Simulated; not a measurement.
Level of theory: DFT PBE, scalar-relativistic, plane waves, PAW. Settings: cutoff 420 eV, Γ-centred meshes spaced at most about 0.3 Å⁻¹, and about 0.25 Å⁻¹ or finer for metals (2π included), Gaussian smearing. No spin polarisation.

All energies are static (0 K, no zero-point motion).

Two relaxed structures of BiSe2:

A.

```cif
data_structure
_symmetry_space_group_name_H-M 'I4/mmm'
_symmetry_Int_Tables_number 139
_cell_length_a 4.7536
_cell_length_b 4.7536
_cell_length_c 7.7384
_cell_angle_alpha 90.000
_cell_angle_beta 90.000
_cell_angle_gamma 90.000
_cell_volume 174.86
loop_
_atom_site_label
_atom_site_type_symbol
_atom_site_symmetry_multiplicity
_atom_site_Wyckoff_symbol
_atom_site_fract_x
_atom_site_fract_y
_atom_site_fract_z
_atom_site_occupancy
Bi1 Bi 2 a 0.00000 0.00000 0.00000 1
Se1 Se 4 d 0.00000 0.50000 0.25000 1
```

B.

```cif
data_structure
_symmetry_space_group_name_H-M 'I4/mmm'
_symmetry_Int_Tables_number 139
_cell_length_a 4.1282
_cell_length_b 4.1282
_cell_length_c 9.8183
_cell_angle_alpha 90.000
_cell_angle_beta 90.000
_cell_angle_gamma 90.000
_cell_volume 167.32
loop_
_atom_site_label
_atom_site_type_symbol
_atom_site_symmetry_multiplicity
_atom_site_Wyckoff_symbol
_atom_site_fract_x
_atom_site_fract_y
_atom_site_fract_z
_atom_site_occupancy
Bi1 Bi 2 a 0.00000 0.00000 0.00000 1
Se1 Se 4 e 0.50000 0.50000 0.12466 1
```

**Question.** Which form is favoured at zero pressure, and by what margin per atom?

**Answer.** A is lower, by 168 meV/atom. A has space group I4/mmm (No. 139), 29.1 Å³/atom and no gap on its mesh; B has the CaC2 type, space group I4/mmm (No. 139), 27.9 Å³/atom and no gap. Counting Se atoms around Bi (those within 1.25 times the shortest such distance or 1.15 times the sum of covalent radii; a plus sign parts nearer from farther groups; the shortest distance is added where it is long for a bond), A has Bi 8 and B has Bi 8+2 from 3.2 Å. B holds Se–Se pairs (shortest 2.45 Å); in A the shortest Se–Se distance is 3.36 Å. The lower one is the more open, so pressure narrows the difference. In A, Bi is surrounded by 8 Se at 3.06 Å; Se has 4 Bi at 3.06 Å, 4 Se at 3.36 Å and 2 Se at 3.87 Å. In B, Bi has 8 Se at 3.17 Å, 2 Se at 3.69 Å and 4 Bi at 4.13 Å; Se is surrounded by 1 Se at 2.45 Å, 4 Bi at 3.17 Å and 1 Bi at 3.69 Å. Both come from invented guesses. The lowest form computed isn't among them: it has space group C2/m (No. 12), 29.9 Å³/atom, is reached from a Materials Project cell and lies 246 meV/atom below the best shown.

These runs have no spin–orbit coupling, which can matter for Bi. In I4/mmm at 29.1 Å³/atom, I4/mmm at 27.9 Å³/atom an odd number of electrons in the primitive cell allows no gap without spin; a larger cell or a magnetic state could open one. Cells relaxed within their symmetry can be saddle points. Some structure types and database cells were kept out of the candidates from the start, so a known form may be missing.
